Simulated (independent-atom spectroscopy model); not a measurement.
Line intensities are computed for a thin foil, without absorption or detector efficiency. Only a fixed set of main lines is modelled (Kα, Kβ; from Sc Lℓ, Lη, Lα, Lβ1-4,6,15, Lγ1-3; from Gd Mα and Mβ, which are rough), and Siegbahn partners within 80 eV are merged at their weighted mean. Lines under 0.5 % are left out. Conditions: 200 keV beam, spectrum up to 40 keV.

**Question.** Which composition gives this spectrum?

```
energy (keV)  relative intensity
       1.041                34.9
       1.204                 4.5
       1.245                 1.7
       1.379               100.0
       1.419                42.8
       1.490                 5.9
       3.188                 2.0
       3.437                0.66
       3.604                52.6
       3.844                23.0
       3.915                 8.8
       4.101                 6.6
       4.349                 3.0
       4.600                 1.8
      11.208                75.6
      12.494                11.3
      12.652                0.62
      26.111                 4.6
      26.359                 8.6
      29.710                 2.4
```

In this model the signal per atom, relative to the largest, is 0.665 for the peak at 1.041, 0.951 for the peak at 1.379, 1.00 for the peak at 3.604.

A. NaSbSe₂
B. Na₃SbSe₄
C. Na₃SbSe₃
D. Na₂Sb₂Se

**Answer.** A. Assignments: 1.041 Na Kα1,2, 1.204 Se Lℓ, 1.245 Se Lη, 1.379 Se Lα1,2, 1.419 Se Lβ1, 1.490 Se Lβ3,4, 3.188 Sb Lℓ, 3.437 Sb Lη, 3.604 Sb Lα1,2, 3.844 Sb Lβ1, 3.915 Sb Lβ3,4, 4.101 Sb Lβ2,15, 4.349 Sb Lγ1, 4.600 Sb Lγ2,3, 11.208 Se Kα1,2, 12.494 Se Kβ1,3, 12.652 Se Kβ2, 26.111 Sb Kα2, 26.359 Sb Kα1, 29.710 Sb Kβ1,3. Intensity over signal per atom gives Na 34.9/0.665 ≈ 53, Se 100.0/0.951 ≈ 110, Sb 52.6/1.00 ≈ 53, in the ratio 1 : 2 : 1.
